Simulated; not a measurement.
**Field gradients of B13C2 from run to run**

Cell of run 1: a computed structure from the Materials Project (it need not be an observed phase).

Space group R-3m:H (No. 166); a = 5.6487, c = 12.0875 Å, γ = 120.00°.

```csv
site,Wyckoff,site symmetry,x,y,z
B1,3b,-3m,0.0000,0.0000,0.5000
B2,18h,.m,0.1616,0.8384,0.6418
B8,18h,.m,0.8946,0.1054,0.1132
C,6c,3m,0.0000,0.0000,0.6188
```

One atom of each set is listed; the run and its k-mesh use a cell of 15 atoms with edges of 5.18, 5.18, 5.18 Å.

Relaxed positions (PBE, cell held):

B1 (0.0000, 0.0000, 0.5000)
B2 (0.1618, 0.8382, 0.6418)
B8 (0.8946, 0.1054, 0.1133)
C (0.0000, 0.0000, 0.6194)

All runs are DFT with the program (plane waves and PAW, scalar-relativistic unless spin–orbit coupling is named, Γ-centred meshes, Fermi–Dirac smearing where given) in this cell.

Run 1: PBE, atoms as given; 420 eV, 7×7×7 k-points, smearing 0.05 eV.
Run 2: PBE, atoms relaxed; 420 eV, 7×7×7 k-points, smearing 0.05 eV.
Run 3: r2SCAN, at the relaxed atoms; 500 eV, 7×7×7 k-points, smearing 0.05 eV.

```
run   B1 V_zz (η)   B8 V_zz (η)    C V_zz (η)
  1  -5.46 (0.00)  -0.61 (0.04)  -1.21 (0.00)
  2  -5.42 (0.00)  -0.63 (0.05)  -1.14 (0.00)
  3             ?             ?             ?
```

V_zz in 10²¹ V/m²; 3 of the 4 sets of like atoms are followed.

**Question.** Estimate the row of run 3.

**Answer.** B1: -5.55 (0.00); B8: -0.64 (0.02); C: -1.09 (0.00). It lies nearest to run 1, from whose tensors on these sites it differs by 0.12 at most (largest principal value of the difference, on C). Taken one at a time, the functional (r2SCAN with its higher cutoff) moves the tensors on these sites by up to 0.13 (largest principal value of the change, on B1), the positions of the atoms (as given or relaxed) by 0.07 (C). Without a gap such differences can lie within the error of the k-mesh, so this order isn't firm.

In runs 1, 2, 3 there is no gap above 0.1 eV, so the gradients can move by 10 % or more with the k-mesh. In run 1 the atoms aren't at the calculated equilibrium (largest force 0.27 eV/Å).

Cost: 3 timed runs behind this (inputs of 15 atoms) took 16 to 35 s of wall time each, on one thread of Arm Neoverse V1. Launch command: `dft run input.yaml --threads 1 --pin off --max-ram 2560MiB --backend cpu --events-out ev --progress --plain --runs-dir out`. The hosts were shared, so the times are rough. The program was a development build.
